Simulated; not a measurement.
Relaxed structure of AlCl3 on the (001) surface of SnS$_{2}$, one molecule per 46.7 Å² (the molecule's atoms stand last):

```
CELL_PARAMETERS angstrom
7.33948 0.00000 0.00000
-3.66974 6.35618 0.00000
0.00000 0.00000 24.43119
ATOMIC_POSITIONS crystal
S 0.16667 0.33333 0.32745
S 0.16667 0.83333 0.32745
S 0.66667 0.33333 0.32745
S 0.66667 0.83333 0.32745
Sn 0.00257 0.00527 0.38769
Sn 0.00275 0.49740 0.38770
Sn 0.49998 0.99997 0.38929
Sn 0.49472 0.49731 0.38770
S 0.33191 0.16753 0.44874
S 0.33240 0.66439 0.44876
S 0.83562 0.16804 0.44872
S 0.83336 0.66667 0.44815
Al 0.83337 0.66662 0.55021
Cl 0.16043 0.82657 0.56418
Cl 0.67322 0.83348 0.56432
Cl 0.66593 0.33971 0.56427
```

These are results of DFT PBE+D3(BJ), scalar-relativistic, plane waves, PAW, not measurements. Settings: cutoff 420 eV, Γ-centred mesh 3×3×1 on the computed 16-atom cell, Gaussian smearing of 0.05 eV; no spin polarisation. The cell repeats along c with a dipole correction in the vacuum.

The slab and the molecular layer are also computed alone at these places.

Q: How does the adsorption energy per molecule split into interaction and deformation?

A: E_ads = -0.867 eV: interaction of the rigid parts -1.035 eV, deformation of the slab +0.044 eV, deformation of the molecule with its lateral interactions +0.124 eV.

Q: How much charge moves across the plane at z = 12.20 Å, midway between slab and molecule?

A: About 0.05 electrons a cell move up to the molecule; half the integral of |Δρ| is 0.41 e.

Q: How does the density difference (whole less rigid parts, positive where electrons gather), summed over the plane, run along c?

A:
```csv
z (Å),Δρ (e/Å)
6.11,0.000
6.24,0.000
6.38,0.000
6.51,0.000
6.65,0.000
6.79,-0.001
6.92,-0.001
7.19,-0.002
7.33,-0.001
7.47,-0.001
7.60,0.001
7.74,0.002
7.87,0.003
8.01,0.003
8.14,0.002
8.28,0.000
8.42,-0.001
8.55,0.000
8.69,0.002
8.82,0.006
8.96,0.008
9.23,0.006
9.37,0.001
9.50,-0.005
9.64,-0.012
9.77,-0.017
9.91,-0.021
10.04,-0.021
10.18,-0.018
10.32,-0.010
10.45,0.003
10.59,0.016
10.72,0.018
10.86,-0.001
10.99,-0.040
11.27,-0.106
11.40,-0.102
11.54,-0.075
11.67,-0.035
11.81,0.007
11.94,0.044
12.08,0.069
12.22,0.079
12.35,0.073
12.49,0.054
12.62,0.026
12.76,-0.006
12.89,-0.029
13.03,-0.036
13.30,-0.002
13.44,0.015
13.57,0.020
13.71,0.016
13.84,0.011
13.98,0.009
14.12,0.011
14.25,0.015
14.39,0.017
14.52,0.018
14.66,0.017
14.79,0.015
14.93,0.013
15.07,0.010
15.34,0.006
15.47,0.005
15.61,0.004
15.74,0.003
15.88,0.002
16.02,0.002
16.15,0.001
```

Wall times, where recorded: PBE+D3(BJ) cell relaxation (3 atoms), 7 s on 2 threads; PBE+D3(BJ) single point (3 runs, 4 to 16 atoms), 5.5 to 29 s each on 2 threads; PBE+D3(BJ) relaxation (5 runs, 4 to 16 atoms), 11 s to 17 min each on 2 to 4 threads. They ran on Arm Neoverse V1 or Arm Neoverse V2. Launch command of the longest: `dft run input.yaml --threads 2 --pin off --max-ram 6144MiB --backend cpu --events-out ev --progress --plain --runs-dir out`. The times give a sense of scale, and aren't a controlled comparison. The hosts were shared with other jobs. The program was a development build.
